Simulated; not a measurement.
GePt₃ (C2/m)

Method: DFT PBEsol, scalar-relativistic, plane waves, PAW.

Cutoff 420 eV; k points 8×8×10 on the computed 8-atom cell (Γ-centred); Gaussian smearing, width 0.10 eV; no spin polarisation.

The structure is relaxed at this level of theory with its symmetry kept. Whether it is the stable form of this composition wasn't checked.

```
Ge Pt
1.0
     3.91668   -3.91230    0.05096
     3.91668    3.91230    0.05096
    -3.85667    0.00000    3.88498
Ge Pt
2 6
Cartesian
  0.1936 0.0000 1.9623
  3.7831 0.0000 2.0246
  1.9883 1.8368 1.9934
  1.9883 -1.8368 1.9934
  5.4667 0.0000 0.2488
  -1.4900 0.0000 3.7381
  3.9167 -2.3571 0.0510
  3.9167 2.3571 0.0510
```

- Space group: C2/m (No. 12)
- Volume per atom: 15.07 Å³
- Formation energy from the elements' standard states (uncorrected): -0.344 eV/atom
- Kohn–Sham band gap: none (metal)
- Density of states at the Fermi level: 1.16 states/eV per cell
- Löwdin character within 0.5 eV of the Fermi level: Pt 5d 82 %, Ge 4p 8 %
- Bulk modulus: 227 GPa
- Its pressure derivative: 5.4
- Bader charges (e): Ge (2 in the cell) 0.90, Pt (2 in the cell) -0.32, Pt (2 in the cell) -0.29, Pt (2 in the cell) -0.29

Spin-orbit coupling is left out, which matters for the bands of heavy elements.

Run times: 10 of the runs behind this took 0.92 s to 2.2 min of wall time each (median 1.7 min), on 2 to 4 threads of AMD EPYC 9R45 (Zen 5), where recorded. Some hosts were shared with other jobs. The program was a development build.
